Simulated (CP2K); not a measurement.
# Cu2O (Cuprite) (Pn-3m) in CP2K: a series of runs

One crystal, Cu2O (Cuprite), is run at these levels: PBE, PBE+D3(BJ); tasks: single point, relaxation of cell and atoms.

Program: CP2K 2026.2. These are calculated values, not measurements. Logs are shortened: lines on timing, memory, paths and dates and some standing lists are left out, and cuts for length are marked.

**Measured values to compare with.**

“Importance of surface oxygen vacancies for ultrafast hot carrier relaxation and transport in Cu2O”, 2021, arxiv:2103.03167 quotes, for a bulk crystal of Cu2O: band gap 2.17 eV (direct).

How close the calculation comes is told below.

**1. The structure**

The structure is cubic, space group Pn-3m (No. 224). The conventional cell has a = 4.260 Å, b = 4.260 Å, c = 4.260 Å, α = 90.00°, β = 90.00°, γ = 90.00°. Cu (site symmetry -3m) has 2 O at 1.84 Å as nearest neighbours. O (site symmetry -43m) has 4 Cu at 1.84 Å as nearest neighbours.

**2. Single point, PBE**

cu2o_scf.inp

```
&GLOBAL
  PROJECT cu2o_scf
  RUN_TYPE ENERGY_FORCE
  PRINT_LEVEL LOW
&END GLOBAL
&FORCE_EVAL
  METHOD QS
  STRESS_TENSOR ANALYTICAL
  &DFT
    BASIS_SET_FILE_NAME BASIS_MOLOPT_UZH
    POTENTIAL_FILE_NAME POTENTIAL_UZH
    &MGRID
      CUTOFF 600
      REL_CUTOFF 60
      NGRIDS 5
    &END MGRID
    &QS
      METHOD GPW
      EPS_DEFAULT 1.0E-10
    &END QS
    &KPOINTS
      SCHEME MONKHORST-PACK 6 6 6
      GAMMA_CENTERED T
      SYMMETRY T
      SYMMETRY_BACKEND SPGLIB
    &END KPOINTS
    &SCF
      SCF_GUESS ATOMIC
      EPS_SCF 1.0E-6
      MAX_SCF 100
      ADDED_MOS 30
      CHOLESKY OFF
      EPS_EIGVAL 1.0E-7
      &DIAGONALIZATION ON
        ALGORITHM STANDARD
      &END DIAGONALIZATION
      &MIXING ON
        METHOD BROYDEN_MIXING
        ALPHA 0.4
        BETA 1.5
        NBUFFER 8
      &END MIXING
      &SMEAR ON
        METHOD GAUSSIAN
        SIGMA [eV] 0.013000000000000001
      &END SMEAR
    &END SCF
    &XC
      &XC_FUNCTIONAL
        &GGA_X_PBE
        &END GGA_X_PBE
        &GGA_C_PBE
        &END GGA_C_PBE
      &END XC_FUNCTIONAL
    &END XC
    &PRINT
      &KPOINTS ON
      &END KPOINTS
      &MULLIKEN ON
      &END MULLIKEN
      &MO ON
        ENERGIES T
        OCCUPATION_NUMBERS T
        &EACH
          QS_SCF 0
        &END EACH
        ADD_LAST NUMERIC
      &END MO
      &E_DENSITY_CUBE ON
        STRIDE 2
      &END E_DENSITY_CUBE
      &V_HARTREE_CUBE ON
        STRIDE 2
      &END V_HARTREE_CUBE
      &ELF_CUBE ON
        STRIDE 2
      &END ELF_CUBE
    &END PRINT
  &END DFT
  &SUBSYS
    &CELL
      A 4.2600000000 0.0000000000 0.0000000000
      B 0.0000000000 4.2600000000 0.0000000000
      C 0.0000000000 0.0000000000 4.2600000000
      PERIODIC XYZ
    &END CELL
    &COORD
      SCALED
      Cu  0.7500000000 0.2500000000 0.7500000000
      Cu  0.7500000000 0.7500000000 0.2500000000
      Cu  0.2500000000 0.7500000000 0.7500000000
      Cu  0.2500000000 0.2500000000 0.2500000000
      O   0.5000000000 0.5000000000 0.5000000000
      O   0.0000000000 0.0000000000 0.0000000000
    &END COORD
    &KIND Cu
      BASIS_SET TZVP-MOLOPT-PBE-GTH-q11
      POTENTIAL GTH-PBE-q11
    &END KIND
    &KIND O
      BASIS_SET TZVP-MOLOPT-PBE-GTH-q6
      POTENTIAL GTH-PBE-q6
    &END KIND
    &PRINT
      &ATOMIC_COORDINATES ON
      &END ATOMIC_COORDINATES
      &CELL ON
      &END CELL
    &END PRINT
  &END SUBSYS
  &PRINT
    &FORCES ON
    &END FORCES
    &STRESS_TENSOR ON
    &END STRESS_TENSOR
  &END PRINT
&END FORCE_EVAL
```

Potentials or basis: POTENTIAL_UZH Cu GTH-PBE-q11, O GTH-PBE-q6; TZVP-MOLOPT-PBE-GTH basis.

Launch:

```console
OMP_NUM_THREADS=1 cp2k.psmp -i cu2o_scf.inp -o cu2o_scf.out
```

cu2o_scf.out:

```text

 CP2K| version string:                                       CP2K version 2026.2
 CP2K| Input file name                                              cu2o_scf.inp

 GLOBAL| Force Environment number                                              1
 GLOBAL| Basis set file name                                    BASIS_MOLOPT_UZH
 GLOBAL| Potential file name                                       POTENTIAL_UZH
 GLOBAL| MM Potential file name                                     MM_POTENTIAL
 GLOBAL| Coordinate file name                                      __STD_INPUT__
 GLOBAL| Method name                                                        CP2K
 GLOBAL| Project name                                                   cu2o_scf
 GLOBAL| Run type                                                   ENERGY_FORCE
 GLOBAL| FFT library                                                       FFTW3
 GLOBAL| Diagonalization library                                       ScaLAPACK
 GLOBAL| Cholesky decomposition library                                ScaLAPACK
 GLOBAL| DGEMM library                                                      BLAS
 GLOBAL| Direct generalized diagonalization requested                          F
 GLOBAL| Matrix multiplication library                                 ScaLAPACK
 GLOBAL| Global print level                                                  LOW
 GLOBAL| Total number of message passing processes                             1
 GLOBAL| Number of threads for this process                                    1
 GLOBAL| CPU model name                                                  UNKNOWN

 CELL| Volume [angstrom^3]:                                            77.308776
 CELL| Vector a [angstrom]:       4.260     0.000     0.000   |a| =     4.260000
 CELL| Vector b [angstrom]:       0.000     4.260     0.000   |b| =     4.260000
 CELL| Vector c [angstrom]:       0.000     0.000     4.260   |c| =     4.260000
 CELL| Angle (b,c), alpha [degree]:                                    90.000000
 CELL| Angle (a,c), beta  [degree]:                                    90.000000
 CELL| Angle (a,b), gamma [degree]:                                    90.000000
 CELL| Numerically orthorhombic:                                             YES
 CELL| Periodicity                                                           XYZ

 CELL_REF| Volume [angstrom^3]:                                        77.308776
 CELL_REF| Vector a [angstrom     4.260     0.000     0.000   |a| =     4.260000
 CELL_REF| Vector b [angstrom     0.000     4.260     0.000   |b| =     4.260000
 CELL_REF| Vector c [angstrom     0.000     0.000     4.260   |c| =     4.260000
 CELL_REF| Angle (b,c), alpha [degree]:                                90.000000
 CELL_REF| Angle (a,c), beta  [degree]:                                90.000000
 CELL_REF| Angle (a,b), gamma [degree]:                                90.000000
 CELL_REF| Numerically orthorhombic:                                         YES
 CELL_REF| Periodicity                                                       XYZ

[... 8 lines left out ...]
 TOTAL NUMBERS AND MAXIMUM NUMBERS

  Total number of            - Atomic kinds:                                   2
                             - Atoms:                                          6
                             - Shell sets:                                     6
                             - Shells:                                        54
                             - Primitive Cartesian functions:                 34
                             - Cartesian basis functions:                    196
                             - Spherical basis functions:                    170

  Maximum angular momentum of- Orbital basis functions:                        3
                             - Local part of the GTH pseudopotential:          2
                             - Non-local part of the GTH pseudopotential:      4

 MODULE QUICKSTEP: ATOMIC COORDINATES IN ANGSTROM

   Atom Kind Element         X             Y             Z       Z(eff)     Mass
      1    1 Cu   29      3.195000      1.065000      3.195000  11.0000  63.5460
      2    1 Cu   29      3.195000      3.195000      1.065000  11.0000  63.5460
      3    1 Cu   29      1.065000      3.195000      3.195000  11.0000  63.5460
      4    1 Cu   29      1.065000      1.065000      1.065000  11.0000  63.5460
      5    2 O     8      2.130000      2.130000      2.130000   6.0000  15.9994
      6    2 O     8      0.000000      0.000000      0.000000   6.0000  15.9994

 SCF PARAMETERS         Density guess:                                    ATOMIC
[... 9 lines left out ...]
                        --------------------------------------------------------
                        level_shift [a.u.]:                             0.000000
                        added MOs                                        30    0
                        --------------------------------------------------------
                        Mixing method:                            BROYDEN_MIXING
                                                charge density mixing in g-space
                        --------------------------------------------------------
[... 21 lines left out ...]
 BRILLOUIN|     3           0.05556       -0.33333       -0.33333        0.00000
 BRILLOUIN|     4           0.05556       -0.33333       -0.33333        0.50000
 BRILLOUIN|     5           0.11111       -0.33333       -0.16667       -0.16667
 BRILLOUIN|     6           0.11111       -0.33333       -0.16667        0.00000
[... 12 lines left out ...]
 BRILLOUIN|    19           0.01389        0.00000        0.50000        0.50000
 BRILLOUIN|    20           0.00463        0.50000        0.50000        0.50000
 *******************************************************************************

 Extrapolation method: initial_guess

 Number of electrons:                                                         56
 Number of occupied orbitals:                                                 28
 Number of molecular orbitals:                                                58

 Number of orbital functions:                                                170
 Number of independent orbital functions:                                    170

 SCF WAVEFUNCTION OPTIMIZATION

  Step     Update method      Time    Convergence         Total energy    Change
  ------------------------------------------------------------------------------
     1 NoMix/Diag. 0.40E+00   10.0     1.48557202      -223.1523061279 -2.23E+02
     2 Broy./Diag. 0.40E+00    9.8     0.10616266      -216.2740537165  6.88E+00
     3 Broy./Diag. 0.40E+00    9.8     0.04544195      -221.5802132990 -5.31E+00
     4 Broy./Diag. 0.40E+00    9.8     0.00991936      -223.0707833706 -1.49E+00
     5 Broy./Diag. 0.40E+00    9.8     0.00625433      -223.1139428158 -4.32E-02
     6 Broy./Diag. 0.40E+00    9.9     0.00299520      -223.2299890494 -1.16E-01
     7 Broy./Diag. 0.40E+00    9.9     0.00329061      -223.1378296859  9.22E-02
     8 Broy./Diag. 0.40E+00    9.8     0.00047979      -223.1757870965 -3.80E-02
     9 Broy./Diag. 0.40E+00    9.8     0.00050349      -223.1720460478  3.74E-03
    10 Broy./Diag. 0.40E+00    9.8     0.00004593      -223.1766724905 -4.63E-03
    11 Broy./Diag. 0.40E+00    9.9     0.00004830      -223.1767541009 -8.16E-05
    12 Broy./Diag. 0.40E+00    9.8     0.00000539      -223.1766812270  7.29E-05
    13 Broy./Diag. 0.40E+00    9.8     0.00000309      -223.1766750668  6.16E-06
    14 Broy./Diag. 0.40E+00    9.8     0.00000106      -223.1766760042 -9.37E-07
    15 Broy./Diag. 0.40E+00    9.8     0.00000037      -223.1766761359 -1.32E-07

  *** SCF run converged in    15 steps ***

  Electronic density on regular grids:        -55.9999999902        0.0000000098
  Core density on regular grids:               55.9999999948       -0.0000000052
  Total charge density on r-space grids:        0.0000000045
  Total charge density g-space grids:           0.0000000045

  Overlap energy of the core charge distribution:               0.00000031271292
  Self energy of the core charge distribution:               -341.75634764914992
  Core Hamiltonian energy:                                    112.68771134081889
  Hartree energy:                                              43.77723709502608
  Exchange-correlation energy:                                -37.88527723531823
  Smearing free energy correction:                             -0.00000000000000
  Fermi energy:                                                 0.16872884510314

  Total energy:                                              -223.17667613591024
  Total energy (extrapolated to sigma->0):                   -223.17667613591024

 MO| EIGENVALUES AND OCCUPATION NUMBERS FOR K POINT 1
 MO|
 MO|  Index      Eigenvalue [a.u.]        Eigenvalue [eV]             Occupation
 MO|      1              -0.572748             -15.585269               2.000000
 MO|      2              -0.561401             -15.276509               2.000000
 MO|      3              -0.102616              -2.792322               2.000000
 MO|      4              -0.102616              -2.792322               2.000000
 MO|      5              -0.100115              -2.724280               2.000000
 MO|      6              -0.052708              -1.434257               2.000000
[... 895 lines left out ...]
 MO|     57               1.248741              33.979978               0.000000
 MO|     58               1.262908              34.365471               0.000000
 MO| Sum:                                                              56.000000
 MO| E(Fermi):            0.168729 a.u.          4.591345 eV
 MO| Band gap:            0.028694 a.u.          0.780808 eV

 [... the levels of further k-points ...]

 The electron density is written in Cube    file format to the file:

 cu2o_scf-ELECTRON_DENSITY-1_0.cube

 !-----------------------------------------------------------------------------!
                     Mulliken Population Analysis

 #  Atom  Element  Kind  Atomic population                           Net charge
       1     Cu       1         10.642069                              0.357931
       2     Cu       1         10.642063                              0.357937
       3     Cu       1         10.642068                              0.357932
       4     Cu       1         10.642067                              0.357933
       5     O        2          6.715859                             -0.715859
       6     O        2          6.715874                             -0.715874
 # Total charge                             56.000000                 -0.000000

 !-----------------------------------------------------------------------------!

               ----- ELF is computed on the real space grid -----

 ELF is written in Cube    file format to the file:

 cu2o_scf-ELF_S1-1_0.cube

 ENERGY| Total FORCE_EVAL ( QS ) energy [hartree]           -223.176676779275482

 FORCES| Atomic forces [hartree/bohr]
 FORCES|   Atom     x               y               z               |f|
 FORCES|      1  3.20122215E-08  6.11990104E-09  2.52110525E-08   4.12047653E-08
 FORCES|      2  2.62328444E-08  2.59711835E-08  6.44287922E-09   3.74723257E-08
 FORCES|      3  7.96513287E-09  3.02669505E-08  2.58394936E-08   4.05858481E-08
 FORCES|      4  1.16592224E-08  1.15871947E-08  6.02164627E-09   1.75060210E-08
 FORCES|      5 -2.22441414E-09 -1.93352540E-09  9.83529250E-09   1.02674007E-08
 FORCES|      6 -1.51661123E-10  3.46099491E-09  2.29722690E-09   4.15677018E-09
 FORCES| Sum     7.54933460E-08  7.54726992E-08  7.56475909E-08
 FORCES| Total atomic force                                       1.30835514E-07

 STRESS| Analytical stress tensor [bar]
 STRESS|                        x                   y                   z
 STRESS|      x        5.14664588889E+04   7.14341873594E-03   1.95964960225E-02
 STRESS|      y        7.14341873594E-03   5.14664661264E+04   2.01333963828E-02
 STRESS|      z        1.95964960225E-02   2.01333963828E-02   5.14665026005E+04
 STRESS| 1/3 Trace                                             5.14664758720E+04
 STRESS| Determinant                                           1.36324305494E+14

 STRESS| Eigenvectors and eigenvalues of the analytical stress tensor [bar]
 STRESS|                        1                   2                   3
 STRESS| Eigenvalues   5.14664513509E+04   5.14664575000E+04   5.14665187650E+04
 STRESS|      x           0.921340292771     -0.207992795822      0.328437302696
 STRESS|      y           0.074480474256      0.923629050810      0.375981429668
 STRESS|      z          -0.381555662874     -0.321944674419      0.866468062159
```

Wall time 3.4 min (1 thread of Arm Neoverse V1, shared host); peak memory 0.87 GiB.

What came out:

```yaml
Free_energy: -6072.9462 eV
Pressure: 5.1 GPa
Band_gap_on_the_k_mesh: 0.47 eV, direct
Mulliken_charges: Cu +0.36; O -0.72 e
```

Levels at points of the mesh, in eV from the valence-band top:
```csv
k point,band 25,band 26,band 27,band 28,band 29,band 30,band 31,band 32
"(0.00, 0.00, 0.00)",-1.38,0.00,0.00,0.00,0.47,1.15,1.15,7.93
"(0.00, 0.00, 0.50)",-1.36,-1.36,-0.38,-0.38,2.21,2.21,4.21,4.21
"(0.00, 0.50, 0.50)",-1.38,-1.38,-0.64,-0.64,1.87,1.87,3.82,3.82
"(0.50, 0.50, 0.50)",-0.98,-0.54,-0.54,-0.54,2.35,2.35,2.35,4.88
```

Caveat: Mulliken charges move with the basis; the basis of atomic orbitals isn't converged, which shifts pressures, moduli and gaps.

**3. Single point, PBE**

Edit cu2o_scf.inp of step 2 so:

```diff
@@ -14,3 +14,3 @@
       REL_CUTOFF 60
-      NGRIDS 5
+      NGRIDS 4
     &END MGRID
@@ -44,3 +44,3 @@
         METHOD GAUSSIAN
-        SIGMA [eV] 0.013000000000000001
+        SIGMA [eV] 0.014
       &END SMEAR
@@ -68,2 +68,7 @@
       &END MO
+      &LOWDIN ON
+      &END LOWDIN
+      &HIRSHFELD ON
+        SHAPE_FUNCTION DENSITY
+      &END HIRSHFELD
       &E_DENSITY_CUBE ON
@@ -87,8 +92,7 @@
     &COORD
-      SCALED
-      Cu  0.7500000000 0.2500000000 0.7500000000
-      Cu  0.7500000000 0.7500000000 0.2500000000
-      Cu  0.2500000000 0.7500000000 0.7500000000
-      Cu  0.2500000000 0.2500000000 0.2500000000
-      O   0.5000000000 0.5000000000 0.5000000000
+      Cu  3.1950000000 1.0650000000 3.1950000000
+      Cu  3.1950000000 3.1950000000 1.0650000000
+      Cu  1.0650000000 3.1950000000 3.1950000000
+      Cu  1.0650000000 1.0650000000 1.0650000000
+      O   2.1300000000 2.1300000000 2.1300000000
       O   0.0000000000 0.0000000000 0.0000000000
```

Potentials or basis: POTENTIAL_UZH Cu GTH-PBE-q11, O GTH-PBE-q6; TZVP-MOLOPT-PBE-GTH basis.

Launch:

```console
OMP_NUM_THREADS=1 cp2k.psmp -i cu2o_scf.inp -o cu2o_scf.out
```

Run time: 3.8 min. Hardware: 1 thread of Arm Neoverse V1, shared host; peak memory 0.88 GiB.

It converged, with:

```
Free energy            : -6072.9462 eV
Pressure               : 5.1 GPa
Band gap on the k mesh : 0.47 eV, direct
Mulliken charges       : Cu +0.36; O -0.72 e
Hirshfeld charges      : Cu +0.09; O -0.19 e
```

Levels at points of the mesh, in eV from the valence-band top:
```
           k point  band 24  band 25  band 26  band 27  band 28  band 29  band 30  band 31  band 32  band 33
(0.00, 0.00, 0.00)    -1.38    -1.38     0.00     0.00     0.00     0.47     1.15     1.15     7.93     7.93
(0.00, 0.00, 0.50)    -1.56    -1.36    -1.36    -0.38    -0.38     2.21     2.21     4.21     4.21     7.31
(0.00, 0.50, 0.50)    -1.56    -1.38    -1.38    -0.64    -0.64     1.87     1.87     3.82     3.82     6.77
(0.50, 0.50, 0.50)    -1.43    -0.98    -0.54    -0.54    -0.54     2.35     2.35     2.35     4.88     4.88
```

Caveat: Mulliken charges move with the basis; the basis of atomic orbitals isn't converged, which shifts pressures, moduli and gaps.

[end of part 1 of 2]
